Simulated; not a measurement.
# CrAgS2 (R3m): settings compared

The runs below take CrAgS2 through relaxation of cell and atoms, single point, with PBEsol+D4, RPBE+D3(BJ), RPBE+D4, PBE.

All numbers are computed with an electronic-structure code; they aren't measurements. Logs are shortened: lines on timing, memory, paths and dates and some standing lists are left out, and cuts for length are marked.

### Step 1. Starting point

It takes space group R3m (No. 160, trigonal). Conventional cell: a = 3.497 Å, b = 3.497 Å, c = 20.481 Å, α = 90.00°, β = 90.00°, γ = 120.00°. Around Ag (site symmetry 3m) lie 4 S at 2.36 to 2.71 Å. Around Cr (site symmetry 3m) lie 6 S at 2.39 to 2.45 Å. S (site symmetry 3m) is surrounded by 3 Cr at 2.45 Å and 3 Ag at 2.71 Å. Around S (site symmetry 3m) lie 1 Ag at 2.36 Å and 3 Cr at 2.39 Å.

### Step 2. Relaxation of cell and atoms, PBEsol+D4, collinear spin, ferromagnetic start

input.yaml reads:

```yaml
crystal:
  lattice:
    - [1.7487, 1.0096124157, 6.827]
    - [-1.7487, 1.0096124157, 6.827]
    - [0.0, -2.0192248315, 6.827]
  atoms:
    - { symbol: Ag, position: [0.844, 0.844, 0.844] }
    - { symbol: Cr, position: [0.0, 0.0, 0.0], spin: 3.0 }
    - { symbol: S, position: [0.2659, 0.2659, 0.2659] }
    - { symbol: S, position: [0.7287, 0.7287, 0.7287] }
hamiltonian:
  xc: pbesol
  pseudopotentials: { kind: paw }
  dispersion: d4
magnetization:
  spin_polarized: true
kpoints:
  mp_grid: { grid: [9, 9, 9] }
scf:
  occupations: { method: fermi_dirac, width: 0.05 }
output:
  forces: true
  stress: true
relax:
  f_tol: 0.01
  max_steps: 40
  cell: { stress_tol: 0.05 }
```

Potentials or basis: built-in PAW.

The run is started by

```console
$ dft run input.yaml --threads 2 --pin off --max-ram 5632MiB --backend cpu --events-out ev --progress --plain --runs-dir out
```

Output:

```text
Warning: RAYON_NUM_THREADS=2 ignored (pool sized by the plan → 2); use --threads N
basis.fft_grid_basis auto: the FFT boxes are laid along the combinations [[1, 0, -1], [0, 1, -1], [0, 0, 1]] of the cell's own vectors, 3.497, 3.497 and 7.119 Å long. The dense box has 24×24×48 points. Along the cell's own vectors, as sized, it would have 48×48×48, 4.00 times as many. Of the 6 symmetry operations that the crystal satisfies within crystal.symmetry.tolerance (time reversal apart; of a slab, those that keep its plane) the dense box along the cell's own vectors carries 6, and the one as laid loses 4 of those. basis.fft_grid_basis: typed keeps the cell's own vectors: state it where this run's energies or levels are differenced outside the engine with another run's, or held beside a run that keeps those vectors.
Engine: dft, x86_64-unknown-linux-gnu
Pseudopotentials: kind: paw
Pseudopotential: Ag, paw, valence charge 19, recommended cutoff 420 eV (normal), Ag.paw
Pseudopotential: Cr, paw, valence charge 14, recommended cutoff 420 eV (normal), Cr.paw
Pseudopotential: S, paw, valence charge 6, recommended cutoff 420 eV (normal), S.paw
Functional definition: PBEsol
  exchange = pbesol_x
  correlation = pbesol_c
Crystal: 4 atoms, lattice volume = 72.319 Å³
Basis set: ecut = 420 eV, 1415 PW (Γ), FFT grids on a1−a3, a2−a3, a3, exchange–correlation on 48×48×96 points (8 copies of the dense FFT grid, shifted against one another)
Bands: 29, of which v1, the nominal top of the filled ones, is band 23 counted from 1 (22 counted from 0)
Symmetry: 6 space group operations
Space group: R3m (ITA 160), of the structure as read, at distance tolerance 4.2e-5 Å
Magnetic group: BNS 160.65 (UNI 1295), of the structure as read, at distance tolerance 4.2e-5 Å
k-points: 85 of 729 (time reversal used)
Non-local potential: Ag, projectors of the file, l = 0: 3, l = 1: 2, l = 2: 2, l = 3: 1
Non-local potential: Cr, projectors of the file, l = 0: 3, l = 1: 2, l = 2: 3, l = 3: 1
Non-local potential: S, projectors of the file, l = 0: 2, l = 1: 2, l = 2: 2
PAW form: soft (Blöchl's): semilocal exchange-correlation on the pseudo side does not see the compensation charge
PAW frozen core: Ag, regenerated for the run's functional, and the local potential with it (the file was generated under x = pbe(κ = 0.804, μ = 0.2195149727645171), c = pbe(β = 0.06672455060314922))
PAW frozen core: Cr, regenerated for the run's functional, and the local potential with it (the file was generated under x = pbe(κ = 0.804, μ = 0.2195149727645171), c = pbe(β = 0.06672455060314922))
PAW frozen core: S, regenerated for the run's functional, and the local potential with it (the file was generated under x = pbe(κ = 0.804, μ = 0.2195149727645171), c = pbe(β = 0.06672455060314922))
PAW one-centre angular grid: Ag, 590 points (default); XC on 64 Gauss nodes
PAW one-centre angular grid: Cr, 590 points (default); XC on 64 Gauss nodes
PAW one-centre angular grid: S, 110 points (default); XC on 64 Gauss nodes
Initial density: superposition of atomic densities (chi_scale 0.1, normalization cell, long waves kept (reshape's long-wave potential 0.20 eV rms))
Starting moments: Σ|m| = 3 μB on 1 of 4 sites
Initial wavefunctions: pseudopotential atomic-orbital guess
Functional: x = pbesol(κ = 0.804, μ = 0.12345679012345678), c = pbesol(β = 0.046)
SCF iter   1: F=—  HF=-12645.741737 eV  |F-HF|=—  |Δ(HF+E_count)|=         —  Δρ=3.89e-2 (↑3.89e-2 ↓3.57e-2)  dr2=1.03e1  dr2_m=1.90e-1  M=2.976 μB ∫|m|=3.107 μB  β_m=0.30  ethr=3.10e-3  ⟨swp⟩=5.2  Hψ=19538  notcnv=0
Mixer restart at iter 1: flushing history
preconditioner: auto → Kerker (q_TF=auto, 2.521 Å⁻¹)  [metal: Δε(μ)=0.037 eV  Ē_g=7.569 eV  σ=0.050 eV  W_gap=0.18  n_scr=22 (ndim 8)  ℏωp=23.5 eV  f_vac=0.000  D(μ)=0.36/eV (n_scr^D=2)]
spin=Collinear: Kerker preconditioning applied to the charge; magnetization (m = ρ↑ − ρ↓) channel mixes plain (no charge-response kernel on spin).
SCF iter   2: F=—  HF=-12644.872250 eV  |F-HF|=—  |Δ(HF+E_count)|=   8.69e-1  Δρ=2.22e-2 (↑2.22e-2 ↓2.05e-2)  dr2=3.94e0  dr2_m=1.10e-1  M=2.997 μB ∫|m|=3.138 μB  β_m=0.45  ethr=3.10e-3  ⟨swp⟩=2.0  Hψ=8363  notcnv=0  defer=108
preconditioner: auto → Resta (q_TF=auto, 2.521 Å⁻¹)  ε∞=10.1  [insulator: Δε(μ)=0.322 eV  Ē_g=7.775 eV  σ=0.050 eV  W_gap=0.92  n_scr=22 (ndim 8)  ℏωp=23.5 eV  f_vac=0.000  D(μ)=0.05/eV (n_scr^D=0)  ε∞_Penn≈10.1]
[... 73 lines left out ...]
relax step   5: F+E_penalty+E_count = -12644.17559676 eV  Δ(F+E_penalty+E_count) = +8.898e-4 eV  max|allowed force component| = 3.140e-3 eV/Å  Δτ_max = 0.0000 Å  P = +0.003 GPa  Ω = 67.967 Å³  stress off target by 3.40e-2 GPa  SCF on the basis re-selected at this cell (its energy is not comparable with the rows above)  (8 SCF iters)
basis re-selected at this cell: Δ(F+E_penalty+E_count) = +8.898e-4 eV, ΔP = -0.002 GPa vs the last step (what re-selecting the basis moved, of the pressure what is left beyond the Pulay correction that the steps carried, after the strain that the cell walked since its last selection, with what the two solves' SCF thresholds leave and, on support functions, any second-order correction that the steps lacked; it is no measure of the basis error at this ecutwfc). This SCF's stress stands 3.40e-2 GPa from its target on what of the cell is left free (relax.cell.stress_tol is 5.00e-2 GPa) and its largest allowed force component is 3.14e-3 eV/Å (relax.f_tol is 1.00e-2 eV/Å): within both
SCF converged after 8 iterations
Magnetization: 2.9984 μB (23.9992 up, 21.0008 down)
Absolute magnetization: 3.1832 μB (∫|ρ↑−ρ↓|, with the PAW one-centre terms)
Spin contamination: 0.0528 ħ² per cell (⟨S²⟩ above its minimum at these occupations)
Per-site moments (μB) at R_I (Å): [(0.019023488709785995, 0.9752940412613389), (2.5651911169413784, 0.9640109684141557), (0.004141123412363589, 0.985807243809266), (-0.03622716742682925, 0.9640109684141557)]
Free energy (F): -12644.175597 eV
Harris-Foulkes:  -12644.175597 eV  (|F-HF|=2.73e-11)
Internal energy: -12644.175133 eV  (E = F + TS)
E sigma→0 (E₀):  -12644.175365 eV
Entropy (-TS):   -0.000464 eV (-0.116 meV/atom)
Fermi energy:    11.492489 eV
--- Per-component energies (eV) ---
  E_band       = -543.635267
  E_kinetic    = 1086.723062
  E_local      = -4916.568632  (includes V_loc(G=0)·N_el)
  E_nonlocal   = 224.449174
  E_hartree    = 2156.399452
  E_xc         = -514.509660
  E_vxc        = -586.650278  (∫ρ·V_xc dr)
  E_paw        = -6173.605363  (= ΣΔE_a)
  E_vpaw       = -664.388285  (= ΣTr[D̂ρ^β])
  E_aug_tail   = 0.000656  (compensation charges beyond the density's cutoff)
  E_ewald      = -4506.591232
  E_disp       = -1.079225  (pairwise vdW)
  E_core_change = 0.606637  (= ΣΔE_core)
  E_smearing   = -0.000464  (= −TS)
  E_closure    = -0.000000  (closes the sum)
  Σ components = -12644.175597   (vs F -12644.175597, Δ=0.00e0)
--- Forces (eV/Å), atoms counted from 1 ---
  atom   1  Ag     0.00000000     0.00000000    -0.00262609
  atom   2  Cr     0.00000000     0.00000000    -0.00228847
  atom   3  S      0.00000000    -0.00000000     0.00313956
  atom   4  S      0.00000000    -0.00000000     0.00177473
  max |Σ_I F_I| component: 2.59e-7 eV/Å
--- Stress (GPa, compression-positive) ---
       -0.012046       0.000000       0.000000
        0.000000      -0.012046      -0.000000
        0.000000      -0.000000       0.034034
  P = ⅓ Tr σ = 0.0033 GPa (0.033 kbar)
--- Relaxed structure (4 steps of the walk, 4 accepted, 1 SCFs on fresh bases) ---
  F+E_penalty+E_count = -12644.17559676 eV   max|allowed force component| = 3.140e-3 eV/Å   (the final SCF, on the basis selected at the relaxed cell)
  cell:  # Å, volume = 67.9675 Å³
    - [1.718462192322487, 0.9921546093133626, 6.644013125247824]
    - [-1.718462192322487, 0.9921546093133626, 6.644013125247824]
    - [-1.9987218156687666e-33, -1.984309218675385, 6.644013125240558]
  atoms:
    - { symbol: Ag, position: [0.846288850393303, 0.846288850393303, 0.8462888503933031] }
    - { symbol: Cr, position: [-0.0009354021898578898, -0.0009354021898578898, -0.0009354021898578894] }
    - { symbol: S, position: [0.2655782372333566, 0.2655782372333566, 0.26557823723335666] }
    - { symbol: S, position: [0.7276683145631981, 0.7276683145631981, 0.727668314563198] }
```

Wall time 42 s (2 threads of Intel Xeon Platinum 8488C (Sapphire Rapids), shared host); peak memory 0.62 GiB.

What came out:

| Item | Value |
| --- | --- |
| Free energy | -12644.1756 eV |
| Relaxed volume | 16.99 Å³/atom |
| Relaxed cell | a = 6.934 Å, b = 6.934 Å, c = 6.934 Å, α = 28.70°, β = 28.70°, γ = 28.70° |
| Space group after relaxing (to 0.05 Å) | R3m (No. 160) |
| Energy gained by relaxing | 25.8 meV/atom |
| Ionic steps | 5 |
| Pressure after relaxing | 0.0 GPa |
| Largest force after relaxing | 0.003 eV/Å |
| Net moment | 3.00 μB per cell |
| Absolute moment | 3.18 μB per cell |
| Site moments | Ag +0.02; Cr +2.57; S +0.00, -0.04 μB |

Forces in eV/Å, atoms in the order of the input:
```
Ag   0.000  0.000 -0.003
Cr   0.000  0.000 -0.002
S    0.000  0.000  0.003
S    0.000  0.000  0.002
```

Step by step:
| step | energy change (eV) | largest force (eV/Å) | volume (Å³) |
| --- | --- | --- | --- |
| 1 | 0.0000 | 0.5724 | 72.32 |
| 2 | -0.1017 | 0.2000 | 68.36 |
| 3 | -0.1041 | 0.0165 | 68.00 |
| 4 | -0.1042 | 0.0033 | 67.97 |
| 5 | -0.1033 | 0.0031 | 67.97 |

Final structure:
```
Ag Cr S
1.0
     1.71846    0.99215    6.64401
    -1.71846    0.99215    6.64401
     0.00000   -1.98431    6.64401
Ag Cr S
1 1 2
Direct
  0.84629 0.84629 0.84629
  0.99906 0.99906 0.99906
  0.26558 0.26558 0.26558
  0.72767 0.72767 0.72767
```

Caveat: the plane-wave basis is chosen anew once the cell has moved, so the energies of steps on either side of that aren't comparable; a cell with one magnetic atom can't hold antiferromagnetic order, which such compounds often take; the PAW data sets come from PBE, with cores solved anew for the run's functional, which leaves a small shift of forces and pressure.

### Step 3. Relaxation of cell and atoms, RPBE+D3(BJ), collinear spin, ferromagnetic start

input.yaml: that of step 2 with these lines changed.

```diff
@@ -11,5 +11,5 @@
 hamiltonian:
-  xc: pbesol
+  xc: rpbe
   pseudopotentials: { kind: paw }
-  dispersion: d4
+  dispersion: d3bj
 magnetization:
```

Potentials or basis: built-in PAW.

The run is started by

```console
$ dft run input.yaml --threads 2 --pin off --max-ram 5632MiB --backend cpu --events-out ev --progress --plain --runs-dir out
```

Run time: 56 s. Hardware: 2 threads of Intel Xeon Platinum 8488C (Sapphire Rapids), shared host; peak memory 0.64 GiB.

The run converged. Its results:

* Free energy: -12800.4317 eV
* Relaxed volume: 15.30 Å³/atom
* Relaxed cell: a = 7.023 Å, b = 7.023 Å, c = 7.023 Å, α = 26.59°, β = 26.59°, γ = 26.59°
* Space group after relaxing (to 0.05 Å): R3m (No. 160)
* Energy gained by relaxing: 127.5 meV/atom
* Ionic steps: 6
* Pressure after relaxing: 0.0 GPa
* Largest force after relaxing: 0.003 eV/Å
* Net moment: 2.90 μB per cell
* Absolute moment: 3.02 μB per cell
* Site moments: Ag +0.03; Cr +2.40; S +0.03, -0.01 μB

Forces on the atoms (eV/Å):
```
Ag   0.000  0.000 -0.002
Cr   0.000  0.000  0.003
S    0.000  0.000  0.000
S    0.000  0.000 -0.002
```

Step by step:
| step | energy change (eV) | largest force (eV/Å) | volume (Å³) |
| --- | --- | --- | --- |
| 1 | 0.0000 | 0.8768 | 72.32 |
| 2 | -0.4592 | 0.6132 | 63.71 |
| 3 | -0.5074 | 0.2237 | 61.66 |
| 4 | -0.5136 | 0.0142 | 61.31 |
| 5 | -0.5139 | 0.0034 | 61.18 |
| 6 | -0.5100 | 0.0034 | 61.18 |

Final structure:
```yaml
crystal:
  lattice:
    - [1.61505, 0.93245, 6.77115]
    - [-1.61505, 0.93245, 6.77115]
    - [0.00000, -1.86490, 6.77115]
  atoms:
    - { symbol: Ag, position: [0.84537, 0.84537, 0.84537] }
    - { symbol: Cr, position: [0.99862, 0.99862, 0.99862] }
    - { symbol: S, position: [0.26474, 0.26474, 0.26474] }
    - { symbol: S, position: [0.72987, 0.72987, 0.72987] }
```

Caveat: the volume moved by over 15 %; the plane-wave basis is chosen anew once the cell has moved, so the energies of steps on either side of that aren't comparable; the volume moved by -15 % from the deposited cell, more than functionals usually miss; a cell with one magnetic atom can't hold antiferromagnetic order, which such compounds often take; the PAW data sets come from PBE, with cores solved anew for the run's functional, which leaves a small shift of forces and pressure.

### Step 4. Relaxation of cell and atoms, RPBE+D4, collinear spin, ferromagnetic start

input.yaml: that of step 3 with these lines changed.

```diff
@@ -13,3 +13,3 @@
   pseudopotentials: { kind: paw }
-  dispersion: d3bj
+  dispersion: d4
 magnetization:
@@ -23,2 +23,6 @@
   stress: true
+  write_density: true
+  write_potential: true
+  elf: true
+  volumetric_format: npy
 relax:
```

The run is started by

```console
$ dft run input.yaml --threads 2 --pin off --max-ram 5632MiB --backend cpu --events-out ev --progress --plain --runs-dir out
```

Wall time 71 s (2 threads of Intel Xeon Platinum 8488C (Sapphire Rapids), shared host); peak memory 0.7 GiB.

The run converged. Its results:

```
Free energy                            : -12797.5541 eV
Relaxed volume                         : 17.25 Å³/atom
Relaxed cell                           : a = 7.081 Å, b = 7.081 Å, c = 7.081 Å, α = 27.97°, β = 27.97°, γ = 27.97°
Space group after relaxing (to 0.05 Å) : R3m (No. 160)
Energy gained by relaxing              : 15.4 meV/atom
Ionic steps                            : 7
Pressure after relaxing                : 0.0 GPa
Band gap on the k mesh                 : 0.62 eV, indirect (least direct gap 0.91 eV)
Net moment                             : 3.00 μB per cell
Absolute moment                        : 3.22 μB per cell
Site moments                           : Ag +0.01; Cr +2.60; S -0.01, -0.04 μB
```

Step by step:
```csv
step,energy change (eV),largest force (eV/Å),volume (Å³)
1,0.0000,0.6315,72.32
2,-0.0588,0.2197,69.46
3,-0.0627,0.0192,68.92
4,-0.0628,0.0060,68.96
5,-0.0618,0.0059,68.96
6,-0.0618,0.0013,68.99
7,-0.0618,0.0013,68.99
```

Final structure:
```xyz
4
Lattice="1.7114 0.9881 6.7995 -1.7114 0.9881 6.7995 0.0000 -1.9762 6.7995" Properties=species:S:1:pos:R:3 pbc="T T T"
Ag    0.0000    0.0000   17.2323
Cr    0.0000    0.0000   -0.0123
S     0.0000    0.0000    5.4400
S     0.0000    0.0000   14.8445
```

Levels at points of the mesh, in eV from the valence-band top:
Spin up:
| k point | band 22 | band 23 | band 24 | band 25 | band 26 | band 27 |
| --- | --- | --- | --- | --- | --- | --- |
| (0.00, 0.00, 0.00) | -1.25 | -0.18 | -0.18 | 2.12 | 2.46 | 2.46 |
Spin down:
| k point | band 18 | band 19 | band 20 | band 21 | band 22 | band 23 | band 24 | band 25 |
| --- | --- | --- | --- | --- | --- | --- | --- | --- |
| (0.00, 0.00, 0.00) | -2.86 | -1.53 | -0.19 | -0.19 | 0.99 | 1.35 | 1.35 | 2.83 |

Caveat: odd divisions of the mesh miss points on the zone boundary, where band edges often lie, so the gap on the mesh can be too wide; the plane-wave basis is chosen anew once the cell has moved, so the energies of steps on either side of that aren't comparable; a cell with one magnetic atom can't hold antiferromagnetic order, which such compounds often take; the PAW data sets come from PBE, with cores solved anew for the run's functional, which leaves a small shift of forces and pressure. A k mesh can miss the band edges.

### Step 5. Single point, PBE, collinear spin, ferromagnetic start

input.yaml: that of step 4 with these lines changed.

```diff
@@ -11,5 +11,4 @@
 hamiltonian:
-  xc: rpbe
+  xc: pbe
   pseudopotentials: { kind: paw }
-  dispersion: d4
 magnetization:
@@ -19,3 +18,3 @@
 scf:
-  occupations: { method: fermi_dirac, width: 0.05 }
+  occupations: { method: gaussian, width: 0.03 }
 output:
@@ -23,9 +22,2 @@
   stress: true
-  write_density: true
-  write_potential: true
-  elf: true
-  volumetric_format: npy
-relax:
-  f_tol: 0.01
-  max_steps: 40
-  cell: { stress_tol: 0.05 }
+  eigenvalues: true
```

The run is started by

```console
$ dft run input.yaml --threads 2 --pin off --max-ram 5632MiB --backend cpu --events-out ev --progress --plain --runs-dir out
```

It took 8.6 s on 2 threads of AMD EPYC 9R45 (Zen 5), shared host; peak memory 0.6 GiB.

Results (log left out):

- Free energy: -12774.3323 eV
- Pressure: 1.1 GPa
- Largest force: 0.542 eV/Å
- Band gap on the k mesh: 0.75 eV, indirect (least direct gap 0.90 eV)
- Net moment: 3.00 μB per cell
- Absolute moment: 3.26 μB per cell
- Site moments: Ag +0.01; Cr +2.66; S -0.02, -0.06 μB

Forces on the atoms (eV/Å):
```
Ag   0.000  0.000  0.388
Cr   0.000  0.000 -0.077
S    0.000  0.000  0.232
S    0.000  0.000 -0.542
```

Levels at points of the mesh, in eV from the valence-band top:
Spin up:
```tsv
k point	band 22	band 23	band 24	band 25	band 26	band 27
(0.00, 0.00, 0.00)	-1.14	-0.15	-0.15	2.06	2.28	2.28
```
Spin down:
| k point | band 19 | band 20 | band 21 | band 22 | band 23 | band 24 |
| --- | --- | --- | --- | --- | --- | --- |
| (0.00, 0.00, 0.00) | -1.35 | -0.17 | -0.17 | 1.15 | 1.42 | 1.42 |

Caveat: odd divisions of the mesh miss points on the zone boundary, where band edges often lie, so the gap on the mesh can be too wide; a cell with one magnetic atom can't hold antiferromagnetic order, which such compounds often take.

### Step 6. Summary

```csv
task,level,cell,smearing,gap on the mesh (eV),pressure (GPa),moment (μB),relaxed volume (Å³/atom)
relaxation of cell and atoms,PBEsol+D4,relaxed,fermi-dirac 0.05 eV,-,0.0,3.00,16.99
relaxation of cell and atoms,RPBE+D3(BJ),relaxed,fermi-dirac 0.05 eV,-,0.0,2.90,15.30
relaxation of cell and atoms,RPBE+D4,relaxed,fermi-dirac 0.05 eV,0.62,0.0,3.00,17.25
single point,PBE,as given,gaussian 0.03 eV,0.75,1.1,3.00,-
```

Alike in all rows: potentials or basis built-in PAW; spin collinear, ferromagnetic start; k mesh 9 × 9 × 9; cutoff (eV) 420.

Caveats: a cell with one magnetic atom can't hold antiferromagnetic order, which such compounds often take; the plane-wave basis is chosen anew once the cell has moved, so the energies of steps on either side of that aren't comparable (some runs); the PAW data sets come from PBE, with cores solved anew for the run's functional, which leaves a small shift of forces and pressure (some runs); odd divisions of the mesh miss points on the zone boundary, where band edges often lie, so the gap on the mesh can be too wide (some runs); the volume moved by over 15 % (some runs); the volume moved by -15 % from the deposited cell, more than functionals usually miss (some runs).

Absolute energies hang on the potentials; compare differences alone.
